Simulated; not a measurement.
# In (I4/mmm): PBEsol against r²SCAN

```
CELL_PARAMETERS angstrom
-1.61356 1.61356 2.45591
1.61356 -1.61356 2.45591
1.61356 1.61356 -2.45591
ATOMIC_POSITIONS crystal
In 0.00000 0.00000 0.00000
```

This cell (25.58 Å³ an atom) was relaxed by PAW under PBEsol, and each functional gets its own cell relaxed so. Quantity: harmonic phonons by finite displacements (negative means unstable), on a 2×2×2 q mesh.

Runs: (1) PBEsol, all-electron LAPW, scalar-relativistic; k mesh 22×22×22, Fermi-Dirac smearing of 0.100 eV, basis error target 0.5 meV/atom. (2) r²SCAN, all-electron LAPW, scalar-relativistic; k mesh 22×22×22, Fermi-Dirac smearing of 0.050 eV, basis error target 1 meV/atom.

Under PBEsol: highest mode = 117 cm⁻¹, lowest at N = 24.1 cm⁻¹, lowest at X = 46.7 cm⁻¹, lowest at M = 49.9 cm⁻¹.

Question: Which way does r²SCAN move the volume, and by how much?

Answer: a = 3.242, c = 5.003 Å, 26.29 Å³ an atom: 2.8 % larger.

Question: What does r²SCAN give for these quantities?

Answer: 

```tsv
quantity	PBEsol	r²SCAN	change
highest mode	117 cm⁻¹	115 cm⁻¹	-2 %
lowest at N	24.1 cm⁻¹	21.8 cm⁻¹	-10 %
lowest at X	46.7 cm⁻¹	35.2 cm⁻¹	-25 %
lowest at M	49.9 cm⁻¹	41.8 cm⁻¹	-16 %
```

Caveats: responses of metals move with mesh and smearing; a very soft zone-boundary mode, near an instability or sensitive to the mesh.

Wall-clock times, where recorded: PBEsol phonon run, 29 min; r2SCAN phonon run, 30 min. They ran on 2 threads of Arm Neoverse V1. Launch command of the longer: `dft run input.yaml --threads 2 --pin off --max-ram 10240MiB --backend cpu --events-out ev --progress --plain --runs-dir out`. Each time covers all that its run computed. The hosts were shared, so the times are rough. The program was a development build.
